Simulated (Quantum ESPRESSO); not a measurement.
PbI2:

```
Pb I
1.0
     4.55500    0.00000    0.00000
    -2.27750    3.94475    0.00000
     0.00000    0.00000    6.97700
Pb I
1 2
Direct
  0.00000 0.00000 0.00000
  0.66667 0.33333 0.73500
  0.33333 0.66667 0.26500
```

Base run:

- Program: Quantum ESPRESSO 7.5
- Functional: PBEsol
- Potentials or basis: GBRV 1.5 PBEsol
- Cutoff: 612 eV
- Density cutoff: 4898 eV
- k mesh: 7 × 7 × 4
- Occupations: fermi-dirac, width 0.05 eV
- Spin: no spin polarisation

Its results: band gap on the k mesh 2.12 eV, direct; pressure 0.0 GPa.

The run is repeated on the same cell with these changes: functional from PBEsol to LDA; potentials or basis from GBRV 1.5 PBEsol to GBRV 1.5 LDA. What comes out?

Band gap on the k mesh 2.03 eV, direct; pressure -1.1 GPa.

Caveats: spin-orbit coupling is left out, which as a rule narrows the gap of such compounds by several tenths of an eV; an odd mesh through Γ misses points on the zone boundary, where band edges often lie (some runs); this functional lacks dispersion, which binds the layers, so the pressure and a relaxed spacing across them are unreliable (some runs); some levels on the path didn't converge (some runs).

Wall times with 3 atoms in the input: PBEsol single point, 33 s; LDA band structure, 1.8 min. They ran on 2 MPI ranks of Arm Neoverse V2. The times give a sense of scale, and aren't a controlled comparison. The hosts were shared with other jobs.
